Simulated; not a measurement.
# Calculated ¹⁷O NMR of the central transition for Hf₃TePb₄O₁₃

Cell: a Materials Project structure (computed, not necessarily an observed phase), taken as it stands.

Space group R3m:H (No. 160); a = 7.6381, c = 18.6688 Å, γ = 120.00°.

```
site  Wyckoff  site symmetry       x       y       z
  Hf       9b             .m  0.8339  0.6678  0.6667
  Te       3a             3m  0.0000  0.0000  0.5004
 Pb5       9b             .m  0.8335  0.6670  0.1672
 Pb8       3a             3m  0.0000  0.0000  0.9994
  O9       9b             .m  0.2647  0.1323  0.3042
 O10       9b             .m  0.7537  0.8768  0.4431
 O15       9b             .m  0.7411  0.8706  0.6952
 O16       9b             .m  0.2444  0.1222  0.5580
 O21       3a             3m  0.0000  0.0000  0.8720
```

One atom of each set is listed; the run and its k-mesh use a cell of 21 atoms with edges of 7.63, 7.63, 7.63 Å.

All values are calculated (DFT, PBE, plane waves and PAW, scalar-relativistic, 420 eV cutoff, Γ-centred 4×4×4 k-points, Fermi–Dirac smearing 0.02 eV), not measured.

¹⁷O has I = 5/2 and Q = -25.58 mb (Pyykkö 2018); at 9.4 T its Larmor frequency is ν₀ = 54.3 MHz. Only the quadrupole interaction is simulated: positions count from each site's isotropic chemical shift, and shift anisotropy, dipolar and J coupling are left out, though they dominate static lines narrower than about 10 kHz.

**Question.** Give C_Q, η, the quadrupolar product P_Q = |C_Q|(1 + η²/3)^½, the second-order isotropic shift and the breadth of the pattern (static powder) for each O site.

**Answer.** 

```csv
site,first shell,C_Q (MHz),η,P_Q (MHz),δ_QIS (ppm),breadth (kHz)
O9,"2 Hf at 2.09 Å, angle 132°; also 2 Pb at 2.60–2.71 Å",-1.28,0.90,1.44,-4.22,1.71
O10,"1 Te at 1.95 Å, 1 Hf at 2.13 Å, angle 139°; also 2 Pb at 2.76 Å",-6.54,0.19,6.57,-88.0,28.7
O15,"2 Hf at 2.07 Å, angle 134°; also 2 Pb at 2.64–2.75 Å",-1.16,0.75,1.27,-3.26,1.31
O16,"1 Te at 1.94 Å, 1 Hf at 2.11 Å, angle 140°; also 2 Pb at 2.77 Å",-6.51,0.13,6.53,-86.8,27.2
O21,4 Pb at 2.32–2.38 Å,0.564,0.00,0.564,-0.649,0.183
```

δ_QIS = −(ν_Q²/30ν₀²)[I(I+1) − 3/4](1 + η²/3) × 10⁶ ppm with ν_Q = 3|C_Q|/[2I(2I−1)]; it falls as 1/B₀² in ppm, and the breadth as 1/B₀ in kHz.

An axis of threefold or higher order runs through O21, so V_zz lies along it and η is zero. At O10 and O16 V_zz points along the shorter of its two bonds, to Te (within 4°) in each case.

Without spin–orbit coupling the gradients at and beside Hf, Pb and Te can be off by some per cent, at some sites by more.

The run took 2.1 min of wall time (2.1 min of CPU time) and 0.87 GiB at its peak, on 1 thread of Arm Neoverse V1 (aarch64; 8 cores open to the job, memory cap 2.5 GiB, no GPU), a shared host with a load of 0.8 a core.
